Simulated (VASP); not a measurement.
Set up this calculation in VASP 6.6.1, as the native input.

```
Task                   : single point
Functional             : PBE
Potentials or basis    : VASP PAW PBE potentials, release 64 (O_GW, Li_GW)
Cutoff                 : 500 eV
k mesh                 : 4 × 4 × 5
Occupations            : gaussian, width 0.02 eV
Spin                   : no spin polarisation
Further INCAR settings : ALGO = Fast; EDIFF = 1e-06; NBANDS = 10
```

The structure of LiO lies in POSCAR:

```
LiO
1.0
    2.6716060000      0.0000000000      0.0000000000
    0.0000000000      2.6716060000      0.0000000000
    0.0000000000      0.0000000000      2.1318820000
O Li
1 1
Direct
    0.5000000000      0.5000000000      0.5000000000
    0.0000000000      0.0000000000      0.0000000000
```

The cell comes from a database or a generator and needn't be the stable form of this composition.

These files were run (other wordings do the same):

INCAR

```
SYSTEM = LiO
ALGO = Fast
EDIFF = 1E-6
ENCUT = 500
GGA = PE
ISIF = 2
ISMEAR = 0
LASPH = .True.
LCHARG = .False.
LREAL = .False.
LWAVE = .False.
NBANDS = 10
NELM = 60
PREC = Accurate
SIGMA = 0.02
```

KPOINTS

```
k-points
0
Gamma
  4 4 5
  0 0 0
```

Potentials or basis: VASP PAW PBE potentials, release 64 (O_GW, Li_GW).

Run with:

```bash
$ cat potpaw_PBE.64/O_GW/POTCAR potpaw_PBE.64/Li_GW/POTCAR > POTCAR
$ mpirun -np 1 vasp_std > vasp.out
```

Results of the run:

```yaml
Pressure: 0.6 GPa
Band_gap_on_the_k_mesh: none (metal or under the smearing width)
```

Caveat: the k mesh is coarse (spacing up to 0.59 Å⁻¹), so the values aren't converged; the cutoff is under 1.25 times the usual one of these potentials, so pressure, stress and relaxed cells hold a basis-set (Pulay) error; an odd number of electrons without spin polarisation forces a metal; a magnetic or distorted state may lie lower.

Wall time 3.5 s on 1 thread of AMD EPYC 7R43 64-Core Processor (Zen 3), with other jobs on the host, peak memory 0.08 GiB.
